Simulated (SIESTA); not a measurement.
The system is BaF2.

```xyz
6
Lattice="4.4554 0.0000 0.0000 -2.2277 3.8585 0.0000 0.0000 0.0000 6.2167" Properties=species:S:1:pos:R:3 pbc="T T T"
Ba    2.2277    1.2862    4.6625
Ba    0.0000    2.5723    1.5542
F     0.0000    2.5723    4.6625
F     2.2277    1.2862    1.5542
F     0.0000    0.0000    0.0000
F     0.0000    0.0000    3.1083
```

The cell comes from a database or a generator and needn't be the stable form of this composition.

Base run:

| Quantity | Value |
| --- | --- |
| Program | SIESTA 5.4.2 |
| Functional | PBEsol |
| Potentials or basis | PseudoDojo 0.4 standard (PBEsol files) |
| Basis | DZP (energy shift 0.003 Ry; two zetas on semicore shells; d shell added on Ba) |
| Grid cutoff | 800 Ry |
| Energy shift | 0.003 Ry |
| k mesh | 7 × 7 × 5 |
| Occupations | fermi-dirac, width 0.05 eV |
| Spin | no spin polarisation |

Its results: band gap on the k mesh 5.61 eV, direct; pressure -4.4 GPa.

The run is repeated on the same cell with these changes: functional from PBEsol to LDA; potentials or basis from PseudoDojo 0.4 standard (PBEsol files) to PseudoDojo 0.4 standard (LDA files). What comes out?

Band gap on the k mesh 5.50 eV, direct; pressure -7.7 GPa.

Caveats: this set's barium file shifts pressures by up to 1 GPa against other sets; spin-orbit coupling is left out, which moves the levels of the heavy elements; the basis of atomic orbitals isn't converged, which shifts pressures, moduli and gaps.

Not every run made on this cell is shown here.

Wall-clock times with 6 atoms in the input: LDA band structure, 61 s; PBEsol band structure, 64 s. They ran on one thread of Intel Xeon 6975P-C (Granite Rapids). Launch command: `siesta BaF2.fdf > BaF2.out 2>&1`. The times give a sense of scale, and aren't a controlled comparison. The hosts were shared with other jobs, which can slow a run.
